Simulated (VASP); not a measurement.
# WS2 (R3m) in VASP: notebook

The runs below take WS2 through relaxation of cell and atoms, vibrations by finite differences, with PBEsol+D3(BJ).

Everything below comes from runs of VASP 6.6.1. Logs are shortened: lines on timing, memory, paths and dates and some standing lists are left out, and cuts for length are marked.

## 1. Starting point

It takes space group R3m (No. 160, trigonal). The conventional cell has a = 3.158 Å, b = 3.158 Å, c = 18.490 Å, α = 90.00°, β = 90.00°, γ = 120.00°. W (site symmetry 3m) is surrounded by 6 S at 2.39 to 2.42 Å. Around S (site symmetry 3m) lie 3 W at 2.39 Å. S (site symmetry 3m) is surrounded by 3 W at 2.42 Å.

Measurements of this composition are mostly on another form, of space group No. 194.

## 2. Relaxation of cell and atoms, PBEsol+D3(BJ)

The input, INCAR:

```
ALGO     = Normal         # electronic algorithm
EDIFF    = 1E-7           # SCF threshold, eV
EDIFFG   = -0.002         # ionic threshold
ENCUT    = 520            # plane-wave cutoff, eV
GGA      = PS             # functional
IBRION   = 2              # ionic algorithm
ISIF     = 3              # what is computed and relaxed
ISMEAR   = 0              # smearing method
IVDW     = 12             # dispersion correction
KPAR     = 4            
LASPH    = True           # aspherical terms in the spheres
LCHARG   = False          # write CHGCAR
LREAL    = False          # projectors in reciprocal space
LWAVE    = False          # write WAVECAR
NELM     = 60             # most SCF steps
NSW      = 80             # ionic steps
PREC     = Accurate       # precision mode
SIGMA    = 0.02           # smearing width, eV
```

The input, KPOINTS:

```
k-points
0
Gamma
  12 12 12
```

The input, POSCAR:

```
WS2
1.0
    1.5790000000      0.9116360800      6.1633333300
   -1.5790000000      0.9116360800      6.1633333300
    0.0000000000     -1.8232721500      6.1633333300
W S
1 2
Direct
    0.0000000000      0.0000000000      0.0000000000
    0.2497000000      0.2497000000      0.2497000000
    0.4190000000      0.4190000000      0.4190000000
```

Potentials or basis: VASP PAW PBE potentials, release 64 (W_sv, S).

Launch:

```
> cat potpaw_PBE.64/W_sv/POTCAR potpaw_PBE.64/S/POTCAR > POTCAR
> mpirun -np 4 vasp_std > vasp.out
```

OUTCAR:

```text
EDIFF = 1E-7
   EDIFFG = -0.002
   ENCUT = 520
   GGA = PS
   IBRION = 2
   ISIF = 3
   ISMEAR = 0
   IVDW = 12
   LASPH = True
   LREAL = False
   NELM = 60
   NSW = 80
   PREC = Accurate
 IVDW          = 12

 ion  position               nearest neighbor table
   1  0.000  0.000  0.000-   2 2.39   2 2.39   2 2.39   3 2.42   3 2.42   3 2.42
   2  0.250  0.250  0.250-   1 2.39   1 2.39   1 2.39
   3  0.419  0.419  0.419-   1 2.42   1 2.42   1 2.42

  LATTYP: Found a trigonal (rhomboedric) cell.
 ALAT       =     6.4273633069
 COS(alpha) =     0.8792940833

  Lattice vectors:

 A1 = (   1.5790000000,   0.9116360800,   6.1633333300)
 A2 = (  -1.5790000000,   0.9116360800,   6.1633333300)
 A3 = (   0.0000000000,  -1.8232721500,   6.1633333300)

Analysis of symmetry for initial positions (statically):
=====================================================================
 Subroutine PRICEL returns:
 Original cell was already a primitive cell.

 Routine SETGRP: Setting up the symmetry group for a
 trigonal (rhombohedral) supercell.

 Subroutine GETGRP returns: Found  6 space group operations
 (whereof  6 operations were pure point group operations)
 out of a pool of 12 trial point group operations.

The static configuration has the point symmetry C_3v.

Analysis of symmetry for dynamics (positions and initial velocities):
=====================================================================
 Subroutine PRICEL returns:
 Original cell was already a primitive cell.

 Routine SETGRP: Setting up the symmetry group for a
 trigonal (rhombohedral) supercell.

 Subroutine GETGRP returns: Found  6 space group operations
 (whereof  6 operations were pure point group operations)
 out of a pool of 12 trial point group operations.

The dynamic configuration has the point symmetry C_3v.

 Subroutine INISYM returns: Found  6 space group operations
 (whereof  6 operations are pure point group operations),
 and found     1 'primitive' translations

----------------------------------------------------------------------------------------

                                     Primitive cell

  volume of cell :      53.2317

  direct lattice vectors                    reciprocal lattice vectors
     1.579000000  0.911636080  6.163333330     0.316656111  0.182821491  0.054083288
    -1.579000000  0.911636080  6.163333330    -0.316656111  0.182821491  0.054083288
     0.000000000 -1.823272150  6.163333330     0.000000000 -0.365642982  0.054083288

  length of vectors
     6.427363307  6.427363307  6.427363306     0.369621147  0.369621147  0.369621147

  position of ions in fractional coordinates (direct lattice)
     0.000000000  0.000000000  0.000000000
     0.249700000  0.249700000  0.249700000
     0.419000000  0.419000000  0.419000000

  ion indices of the primitive-cell ions
   primitive index   ion index
                 1           1
                 2           2
                 3           3

----------------------------------------------------------------------------------------

 KPOINTS: k-points

Automatic generation of k-mesh.
 Grid dimensions read from file:
 generate k-points for:   12   12   12

 Generating k-lattice:

  Cartesian coordinates                     Fractional coordinates (reciprocal lattice)
     0.026388009  0.015235124  0.004506941     0.083333333  0.000000000  0.000000000
    -0.026388009  0.015235124  0.004506941     0.000000000  0.083333333  0.000000000
     0.000000000 -0.030470248  0.004506941     0.000000000  0.000000000  0.083333333

  Length of vectors
     0.030801762  0.030801762  0.030801762

  Shift w.r.t. Gamma in fractional coordinates (k-lattice)
     0.000000000  0.000000000  0.000000000

 Subroutine IBZKPT returns following result:
 ===========================================

 Found    189 irreducible k-points:

 Following reciprocal coordinates:
            Coordinates               Weight
  0.000000  0.000000  0.000000      1.000000
  0.083333  0.000000  0.000000      6.000000
  0.166667 -0.000000 -0.000000      6.000000
  0.250000 -0.000000  0.000000      6.000000
  0.333333 -0.000000  0.000000      6.000000
  0.416667 -0.000000  0.000000      6.000000
[... 16 lines left out ...]
  0.500000  0.166667  0.000000     12.000000
 -0.416667  0.166667 -0.000000     12.000000
 [... further k-points ...]
   k-points           NKPTS =    189   k-points in BZ     NKDIM =    189   number of bands    NBANDS=     17
   number of dos      NEDOS =    301   number of ions     NIONS =      3
   total plane-waves  NPLWV = 110592
   dimension x,y,z NGX =    48 NGY =   48 NGZ =   48
   dimension x,y,z NGXF=    96 NGYF=   96 NGZF=   96
   ions per type =               1   2
   NGX,Y,Z   is equivalent  to a cutoff of  12.42, 12.42, 12.42 a.u.
   NGXF,Y,Z  is equivalent  to a cutoff of  24.83, 24.83, 24.83 a.u.
 SYSTEM =  unknown system
   PREC   = accura    normal or accurate (medium, high low for compatibility)
   ISTART =      0    job   : 0-new  1-cont  2-samecut
   ICHARG =      2    charge: 1-file 2-atom 10-const
   ISPIN  =      1    spin polarized calculation?
   LNONCOLLINEAR =      F non collinear calculations
   LSORBIT =      F    spin-orbit coupling
   LASPH  =      T    aspherical Exc in radial PAW
   ENCUT  =  520.0 eV  38.22 Ry    6.18 a.u.  11.95 11.95 11.95*2*pi/ulx,y,z
   NELM   =     60;   NELMIN=  2; NELMDL= -5     # of ELM steps
   EDIFF  = 0.1E-06   stopping-criterion for ELM
   LREAL  =      F    real-space projection
   EDIFFG = -.2E-02   stopping-criterion for IOM
   NSW    =     80    number of steps for IOM
   IBRION =      2    ionic relax: 0-MD 1-quasi-New 2-CG
   NFREE  =      1    steps in history (QN), initial steepest desc. (CG)
   ISIF   =      3    stress and relaxation
   ISYM   =      2    0-nonsym 1-usesym 2-fastsym
   POTIM  = 0.5000    time-step for ionic-motion
   TEBEG  =    0.0;   TEEND  =   0.0 temperature during run
   PSTRESS=    0.0 pullay stress
   NELECT =      26.0000    total number of electrons
   NUPDOWN=      -1.0000    fix difference up-down
   EMIN   =  10.00;   EMAX   =-10.00  energy-range for DOS
   EFERMI =   0.00;   METHOD = LEGACY
   ISMEAR =     0;   SIGMA  =   0.02  broadening in eV -4-tet -1-fermi 0-gaus
   EFERMI_NEDOS =   21; number of points for ismear=-14 and -15
   IALGO  =     38    algorithm
   IMIX   =      4    mixing-type and parameters
     AMIX     =   0.40;   BMIX     =  1.00
     AMIX_MAG =   1.60;   BMIX_MAG =  1.00
  volume/ion in A,a.u.               =      17.74       119.74
  Fermi-wavevector in a.u.,A,eV,Ry     =   1.289266  2.436359 22.615687  1.662206
  Thomas-Fermi vector in A             =   2.421169
   LORBIT       =      0    0 simple, 1 ext, 2 COOP (PROOUT), +10 PAW based schemes
   GGA     = PS    functional components
   LHFCALC =     F    Hartree Fock is set to
   AEXX    =    0.0000 exact exchange contribution
   IVDW    =    12    specifies the selected vdW correction
   LEPSILON=     F    determine dielectric tensor
   LRPA    =     F    only Hartree local field effects (RPA)
 conjugate gradient relaxation of ions
 non-spin polarized calculation
 Gauss-broadening in eV      SIGMA  =   0.02
  energy-cutoff  :      520.00
  volume of cell :       53.23
 maximum number of plane-waves:      1450
   NGX = 23   NGY = 23   NGZ = 23

--------------------------------------- Ionic step        1  -------------------------------------------

 number of electron      26.0000001 magnetization

 Free energy of the ion-electron system (eV)
  ---------------------------------------------------
  ext. energy  EPLUGINS =         0.00000000
  ---------------------------------------------------
  free energy    TOTEN  =       -25.26331695 eV

  energy without entropy =      -25.26331695  energy(sigma->0) =      -25.26331695

------------------------ aborting loop because EDIFF is reached ----------------------------------------

 Edisp (eV)   -1.15354

 E8    (eV) :    -0.7476

  FORCE on cell =-STRESS in cart. coord.  units (eV):
  Direction    XX          YY          ZZ          XY          YZ          ZX
  --------------------------------------------------------------------------------------
  -------------------------------------------------------------------------------------
  Total      -1.45697    -1.45697    -1.16233     0.00000    -0.00000    -0.00000
  in kB     -43.85223   -43.85223   -34.98392     0.00000    -0.00000    -0.00000
  external pressure =      -40.90 kB  Pullay stress =        0.00 kB
[... 100 lines left out ...]
  FREE ENERGIE OF THE ION-ELECTRON SYSTEM (eV)
  ---------------------------------------------------
  free  energy   TOTEN  =       -26.4391397993 eV

  energy  without entropy=      -26.4391397993  energy(sigma->0) =      -26.43913980

[... ionic steps 4 to 14 ...]

--------------------------------------- Ionic step       15  -------------------------------------------

 number of electron      26.0000000 magnetization

------------------------ aborting loop because EDIFF is reached ----------------------------------------

 Edisp (eV)   -1.25315

 E8    (eV) :    -0.8132
[... 71 lines left out ...]
  energy  without entropy=      -26.4725710174  energy(sigma->0) =      -26.47257102

--------------------------------------- Ionic step       17  -------------------------------------------

 number of electron      26.0000000 magnetization

 Free energy of the ion-electron system (eV)
  ---------------------------------------------------
  ext. energy  EPLUGINS =         0.00000000
  ---------------------------------------------------
  free energy    TOTEN  =       -25.21973981 eV

  energy without entropy =      -25.21973981  energy(sigma->0) =      -25.21973981

 E-fermi :   8.8081     XC(G=0): -11.6090

 val. band max:        8.5955491148   @ k =   0.5000   0.5000   0.5000
 cond. band min:       9.3138827785   @ k =  -0.1667   0.1667   0.0000
 fundamental gap:      0.7183336637
 Fermi energy:         8.8081009200

 k-point     1 :       0.0000    0.0000    0.0000
  band No.  band energies     occupation
      1     -66.1351      2.00000
      2     -30.4417      2.00000
      3     -30.2151      2.00000
      4     -30.2151      2.00000
      5      -7.5591      2.00000
      6      -5.2338      2.00000
[... 9 lines left out ...]
     16      11.0494      0.00000
     17      11.0494      0.00000
[... 443 lines left out ...]
      1     -66.1113      2.00000
      2     -30.5943      2.00000
      3     -30.3773      2.00000
      4     -30.3591      2.00000
      5      -4.8786      2.00000
      6      -4.6208      2.00000
[... 9 lines left out ...]
     16      11.3961      0.00000
     17      12.7927      0.00000

 [... further k-points ...]

------------------------ aborting loop because EDIFF is reached ----------------------------------------

 Edisp (eV)   -1.25283

 E8    (eV) :    -0.8130

  FORCE on cell =-STRESS in cart. coord.  units (eV):
  Direction    XX          YY          ZZ          XY          YZ          ZX
  --------------------------------------------------------------------------------------
  -------------------------------------------------------------------------------------
  Total      -0.00186    -0.00186    -0.00150     0.00000    -0.00000     0.00000
  in kB      -0.06051    -0.06051    -0.04879     0.00000    -0.00000     0.00000
  external pressure =       -0.06 kB  Pullay stress =        0.00 kB
[... 18 lines left out ...]
  FREE ENERGIE OF THE ION-ELECTRON SYSTEM (eV)
  ---------------------------------------------------
  free  energy   TOTEN  =       -26.4725713047 eV

  energy  without entropy=      -26.4725713047  energy(sigma->0) =      -26.47257130

 reached required accuracy - stopping structural energy minimisation
```

Wall time 9.6 min (4 MPI ranks of Intel Xeon 6975P-C (Granite Rapids), shared host); peak memory 0.51 GiB.

What came out:

```yaml
Free_energy: -26.4726 eV
Relaxed_volume: 16.43 Å³/atom
Relaxed_cell: a = 6.116 Å, b = 6.116 Å, c = 6.116 Å, α = 29.56°, β = 29.56°, γ = 29.56°
Space_group_after_relaxing_to_0.05_Å: R3m (No. 160)
Energy_gained_by_relaxing: 18.6 meV/atom
Ionic_steps: 17
Pressure_after_relaxing: 0.0 GPa
Band_gap_on_the_k_mesh: 0.72 eV, indirect (least direct gap 2.03 eV)
Dispersion_energy_per_atom: -0.418 eV
```

The path:
| step | energy change (eV) | largest force (eV/Å) | pressure (GPa) | volume (Å³) |
| --- | --- | --- | --- | --- |
| 1 | 0.0000 | 0.6022 | -4.09 | 53.23 |
| 2 | 0.0442 | 1.7144 | 8.45 | 49.82 |
| 3 | -0.0223 | 0.4498 | 0.11 | 51.94 |
| 4 | -0.0296 | 0.2907 | -0.74 | 51.60 |
| 5 | -0.0297 | 0.2724 | -0.70 | 51.62 |
| 6 | -0.0368 | 0.0805 | -0.08 | 50.98 |
| 7 | -0.0390 | 0.2496 | 0.48 | 50.43 |
| 8 | -0.0444 | 0.2103 | 0.41 | 50.18 |
| 9 | -0.0546 | 0.0940 | 0.31 | 49.42 |
| 10 | -0.0554 | 0.0412 | 0.32 | 49.07 |
| 11 | -0.0555 | 0.0500 | 0.32 | 49.13 |
| 12 | -0.0556 | 0.0420 | -0.17 | 49.32 |
| 13 | -0.0557 | 0.0301 | -0.07 | 49.28 |
| 14 | -0.0557 | 0.0131 | 0.05 | 49.29 |
| 15 | -0.0557 | 0.0122 | 0.04 | 49.29 |
| 16 | -0.0557 | 0.0033 | -0.01 | 49.31 |
| 17 | -0.0557 | 0.0005 | -0.01 | 49.30 |

Final structure:
```yaml
crystal:
  lattice:
    - [1.56051, 0.90096, 5.84463]
    - [-1.56051, 0.90096, 5.84463]
    - [0.00000, -1.80193, 5.84463]
  atoms:
    - { symbol: W, position: [0.00064, 0.00064, 0.00064] }
    - { symbol: S, position: [0.24452, 0.24452, 0.24452] }
    - { symbol: S, position: [0.42354, 0.42354, 0.42354] }
```

Levels at points of the mesh, in eV from the valence-band top:
| k point | band 11 | band 12 | band 13 | band 14 | band 15 | band 16 |
| --- | --- | --- | --- | --- | --- | --- |
| (0.00, 0.00, 0.00) | -2.46 | -1.66 | -1.26 | 2.03 | 2.03 | 2.45 |
| (0.50, 0.00, 0.00) | -2.76 | -2.02 | -1.86 | 2.28 | 2.40 | 3.54 |
| (0.50, 0.50, 0.00) | -3.62 | -2.27 | -1.80 | 2.21 | 2.59 | 3.08 |
| (0.50, 0.50, 0.50) | -2.39 | -2.39 | 0.00 | 2.12 | 2.12 | 2.27 |

Caveat: the PAW data sets were made with another functional, which shifts forces and pressure a little; spin-orbit coupling is left out, which moves the levels of the heavy elements. A k mesh can miss the band edges.

## 3. Relaxation of cell and atoms, PBEsol+D3(BJ)

This run uses another cell than the first one, of 16.43 Å³/atom, 0.926 times its volume.

INCAR is that of step 2.

KPOINTS is that of step 2.

The input, POSCAR:

```
WS2                                     
1.0
    1.5605129768      0.9009625919      5.8446280320
   -1.5605129768      0.9009625919      5.8446280320
   -0.0000000000     -1.8019251744      5.8446280321
  W               S             
     1     2
Direct
     0.0006377111712262    0.0006377111712262    0.0006377111713281
     0.2445248888741821    0.2445248888741821    0.2445248888742561
     0.4235373999545857    0.4235373999545857    0.4235373999544098
```

Potentials or basis: VASP PAW PBE potentials, release 64 (W_sv, S).

Launch:

```
> cat potpaw_PBE.64/W_sv/POTCAR potpaw_PBE.64/S/POTCAR > POTCAR
> mpirun -np 4 vasp_std > vasp.out
```

Run time: 2.2 min. Hardware: 4 MPI ranks of Intel Xeon 6975P-C (Granite Rapids), shared host; peak memory 0.45 GiB.

The run converged. Its results:

```yaml
Free_energy: -26.4709 eV
Energy_gained_by_relaxing: 0.0 meV/atom
Ionic_steps: 5
Pressure_after_relaxing: 0.0 GPa
Band_gap_on_the_k_mesh: 0.72 eV, indirect (least direct gap 2.03 eV)
Dispersion_energy_per_atom: -0.418 eV
```

Final structure:
```
CELL_PARAMETERS angstrom
1.56049 0.90095 5.84439
-1.56049 0.90095 5.84439
0.00000 -1.80189 5.84439
ATOMIC_POSITIONS crystal
W 0.00064 0.00064 0.00064
S 0.24452 0.24452 0.24452
S 0.42354 0.42354 0.42354
```

Levels at points of the mesh, in eV from the valence-band top:
```tsv
k point	band 9	band 10	band 11	band 12	band 13	band 14	band 15	band 16	band 17
(0.00, 0.00, 0.00)	-3.71	-2.46	-2.46	-1.66	-1.26	2.03	2.03	2.45	2.45
(0.50, 0.00, 0.00)	-5.67	-4.44	-2.76	-2.02	-1.86	2.28	2.40	3.54	3.57
(0.50, 0.50, 0.00)	-5.27	-4.27	-3.62	-2.27	-1.80	2.21	2.59	3.08	4.44
(0.50, 0.50, 0.50)	-3.74	-3.74	-2.39	-2.39	0.00	2.12	2.12	2.27	2.27
```

Caveat: the PAW data sets were made with another functional, which shifts forces and pressure a little; spin-orbit coupling is left out, which moves the levels of the heavy elements.

## 4. Vibrations by finite differences, PBEsol+D3(BJ)

This run uses another cell than the first one, of 16.43 Å³/atom, 0.926 times its volume.

The input, INCAR:

```
  ALGO = Normal
  EDIFF = 1E-8
  ENCUT = 520
  GGA = PS
  IBRION = 6
  ISIF = 2
  ISMEAR = 0
  IVDW = 12
  KPAR = 4
  LASPH = True
  LCHARG = False
  LREAL = False
  LWAVE = False
  NELM = 60
  NFREE = 2
  NSW = 1
  POTIM = 0.015
  PREC = Accurate
  SIGMA = 0.02
```

KPOINTS is that of step 3.

The input, POSCAR:

```
WS2                                     
1.0
    1.5604868182      0.9009474892      5.8443928854
   -1.5604868182      0.9009474892      5.8443928854
    0.0000000000     -1.8018949691      5.8443928855
  W               S             
     1     2
Direct
     0.0006376135845744    0.0006376135845744    0.0006376135846739
     0.2445248000926001    0.2445248000926001    0.2445248000926711
     0.4235375863228195    0.4235375863228195    0.4235375863226490
```

Launch:

```
> cat potpaw_PBE.64/W_sv/POTCAR potpaw_PBE.64/S/POTCAR > POTCAR
> mpirun -np 4 vasp_std > vasp.out
```

Wall time 20 min (4 MPI ranks of Intel Xeon 6975P-C (Granite Rapids), shared host); peak memory 1.3 GiB.

It converged, with:

| Property | Result |
| --- | --- |
| Highest phonon frequency at Γ, LO-TO splitting left out | 440 cm⁻¹ |
| Dispersion energy per atom | -0.418 eV |

Phonon frequencies in cm⁻¹ (negative: imaginary):
```csv
q point,frequencies
"(0.000, 0.000, 0.000)",0 0 0 305 305 359 359 431 440
```

Caveat: the PAW data sets were made with another functional, which shifts forces and pressure a little.
